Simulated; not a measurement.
LaRuSi

**The experiment.** The Crystallography Open Database holds a cell as deposited of tetragonal LaRuSi (space group P4/nmm), temperature not stated (1993): a, c = 4.211, 7.078 Å, 20.92 Å³/atom.

Method: r²SCAN, scalar-relativistic; no spin polarisation; PAW, 500 eV, 8×8×4 k-mesh, Gaussian smearing of 0.05 eV; PAW files: the program's generated set soft_2.

```yaml
crystal:
  lattice:
    - [4.24514, 0.00000, 0.00000]
    - [0.00000, 4.24514, 0.00000]
    - [0.00000, 0.00000, 7.18936]
  atoms:
    - { symbol: La, position: [0.50000, 0.00000, 0.68615] }
    - { symbol: La, position: [0.00000, 0.50000, 0.31385] }
    - { symbol: Si, position: [0.50000, 0.00000, 0.16238] }
    - { symbol: Si, position: [0.00000, 0.50000, 0.83762] }
    - { symbol: Ru, position: [0.00000, 0.00000, 0.00000] }
    - { symbol: Ru, position: [0.50000, 0.50000, 0.00000] }
```

The chain of runs began from a cell as deposited in COD, expanded in volume.

The cell above was scaled in volume, and shape and atoms were relaxed at each volume within its symmetry. Energies are counted from the cell above.

```csv
V (Å³/atom),ΔE (meV/atom),P (GPa)
20.73,7.9,3.0
21.16,1.9,1.4
21.59,0.0,0.0
22.03,1.4,-1.0
22.46,5.3,-1.7
23.11,?,?
```

Problem. Fill in the withheld row.

Solution. ΔE (meV/atom): 13.6, P (GPa): -2.3.

Problem. Can a bulk modulus be trusted from these points?

Solution. No. The energies are smooth (scatter 0.05 meV/atom), but the fit's B0′ of 14.0 is out of the usual range: the curve is too flat or too lopsided over this range, or mesh noise enters, and a third-order form can't fix it.

**Comparison.** The computed cell (4.245, 7.189 Å, 21.59 Å³/atom) differs from the database's by +3.2 % in volume, about +1.1 % in length. The static lattice lacks zero-point motion and thermal expansion, so this level's own overestimate is larger than the figure.

Spin–orbit coupling, which matters for such heavy elements, is left out. The run is a metal.

Wall-clock times with 6 atoms in the input, where recorded: r2SCAN single point, 46 s; r2SCAN fixed-volume relaxation (5 runs), 51 to 59 s each. They ran on 4 threads of Arm Neoverse V2. Launch command: `dft run input.yaml --threads 4 --pin off --max-ram 8192MiB --backend cpu --events-out ev --progress --plain --runs-dir out`. Each time covers all that its run computed. The hosts were shared, so the times are rough. The program was a development build.
